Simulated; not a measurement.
## Point defect: Cd on a Zn site in ZnSe

All numbers below come from DFT PBE, scalar-relativistic, plane waves, PAW. Run with 420 eV cutoff, 2×2×2 k-mesh, shifted by half a step, Gaussian smearing of 0.01 eV, collinear spin in charge +1, -1 alone.

Host crystal, relaxed:

```
Zn Se
1.0
     0.00000    2.86588    2.86588
     2.86588    0.00000    2.86588
     2.86588    2.86588    0.00000
Zn Se
1 1
Direct
  0.00000 0.00000 0.00000
  0.75000 0.75000 0.75000
```

Supercell of 32 atoms, rows in host cell vectors: -1 -1 3; 3 -1 -1; -1 3 -1. Atoms relax at the host's cell from a start displaced at random by 0.05 Å near the defect, so other minima may exist. The cell is small, so energies carry finite-size errors of tenths of an eV. The host's Kohn–Sham gap is 1.15 eV. Atoms are taken from and returned to the elements' standard states. Charged cells are corrected for image charges with the computed static dielectric tensor (mean 10.8) and aligned with the host's potential at far atoms (alignment terms reach 0.28 eV; the program doubts the alignment in some charges, where it is up to 0.28 eV). No band-filling term is added, and the Fermi level counts from the host's valence band top.

Defect: Cd on a Zn site set at (0.000, 0.000, 0.000) of the host cell. Before relaxation its nearest neighbours are 4 Se at 2.48 Å.

```tsv
charge	E_f at the valence band top (eV)	over the neutral state (eV)	moment (μB)	largest move (Å)	atoms near the site
+1	0.76	0.47	1.00	0.15	4 Se at 2.64 Å
0	0.29	0.00	0.00	0.15	4 Se at 2.63 Å
-1	3.03	2.73	0.49	0.15	4 Se at 2.63 Å
```

Among the charges computed the stable one is 0 at the valence band top and stays so across the gap. In charge +1, -1 the extra carrier would gain by moving to a band edge of the host, so it isn't bound in the gap. In charge +1, -1 the cell has partly filled bands: a level of the defect may be part filled, the carrier may sit in the host's bands, or levels may cross between the k points, so transitions that involve it are doubtful. Fractional moments come from partly filled bands of the small cell.

Timing: 7 of the runs behind this (inputs of 2 to 32 atoms) took 9.8 s to 7.3 min of wall time each (median 12 s), on 1 to 4 threads of Arm Neoverse V2 or Intel Xeon Platinum 8488C (Sapphire Rapids), where recorded. Of these: PBE single point, 12 s on 4 threads; PBE relaxation (3 runs), 3 to 7.3 min each on 4 threads. Launch command of the longest: `dft run input.yaml --threads 4 --pin off --max-ram 10240MiB --backend cpu --events-out ev --progress --plain --runs-dir out`. Each time covers all that its run computed. Some machines were shared with other jobs. The program was a development build.
